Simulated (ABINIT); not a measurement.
Crystal: CuCl.

```
Cu Cl
1.0
     3.91000    0.00000    0.00000
    -1.95500    3.38616    0.00000
     0.00000    0.00000    6.42000
Cu Cl
2 2
Cartesian
  1.9550 1.1287 3.2100
  0.0000 2.2574 0.0000
  1.9550 1.1287 5.6817
  0.0000 2.2574 2.4717
```

Base run:

```yaml
Program: ABINIT 10.8.3 (patched build)
Functional: LDA
Potentials_or_basis: JTH PAW LDA v2.0
Cutoff: 707 eV
k_mesh: 8 × 8 × 4
Occupations: fermi-dirac, width 0.05 eV
Spin: no spin polarisation
```

Its results: band gap on the k mesh 0.30 eV, direct; pressure -8.4 GPa; largest force 0.005 eV/Å.

**Question.** The run is repeated on the same cell with these changes: functional from LDA to PBEsol; potentials or basis from JTH PAW LDA v2.0 to JTH PAW PBE v2.0. What comes out?

**Answer.** Band gap on the k mesh 0.33 eV, direct; pressure -5.9 GPa; largest force 0.021 eV/Å.

Caveats: the PAW data sets were made with another functional, which shifts forces and pressure a little (some runs).

Wall times with 4 atoms in the input: LDA band structure, 13 min; PBEsol band structure, 14 min. They ran on one thread of AMD EPYC 7571. Launch command: `abinit run.abi > log 2>&1`. Each time covers all that its run computed. The hosts were shared with other jobs.
